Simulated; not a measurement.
A run of the program is set up as follows.

Contents of input.yaml:

```yaml
crystal:
  lattice:
    - [2.9194, 0.0, 0.0]
    - [-1.4597, 2.5282745638, 0.0]
    - [0.0, 0.0, 4.713]
  atoms:
    - { symbol: Ti, position: [0.3333333333, 0.6666666667, 0.72126] }
    - { symbol: Ti, position: [0.6666666667, 0.3333333333, 0.27874] }
    - { symbol: O, position: [0.0, 0.0, 0.0] }
kpoints:
  mp_grid: { grid: [10, 10, 6] }
scf:
  occupations: { method: fermi_dirac, width: 0.05 }
hamiltonian:
  xc: pbesol
  pseudopotentials: { kind: all_electron, lapw: { basis_error: 0.002 } }
  hubbard:
    sites: [{ species: Ti, l: d, u_eff: 4 }]
    double_counting: fll
    projectors: ortho-atomic
output:
  forces: true
  stress: true
  eigenvalues: true
  dos: { projected: false, de: 0.1, e_range: [-10, 10] }
  hubbard: {}
```

Potentials or basis: all-electron LAPW, scalar-relativistic.

Run with:

```console
$ dft run input.yaml --threads 2 --pin off --max-ram 8192MiB --backend cpu --events-out ev --progress --plain --runs-dir out
```

Task: Predict the band gap on the k mesh.

Result: None (metal or under the smearing width).

Task: Predict the pressure.

Result: 10.0 GPa.

Task: Estimate the largest force.

Result: 1.190 eV/Å.

Stress tensor (GPa, compression positive):
```
 7.69  0.00  0.00
 0.00  7.69  0.00
 0.00  0.00 14.57
```

Caveat: U without spin polarisation on a metal has little footing; forces of over 1 eV/Å show positions far from the minimum, so gaps and moduli don't describe the material at rest; the density of states is complete only up to the lowest level of the last band computed.

Timing: the run behind this (3 atoms in its input) took 15 s on 2 threads of Arm Neoverse V2, with a peak memory of 0.47 GiB. The host was shared, and the program was a development build.
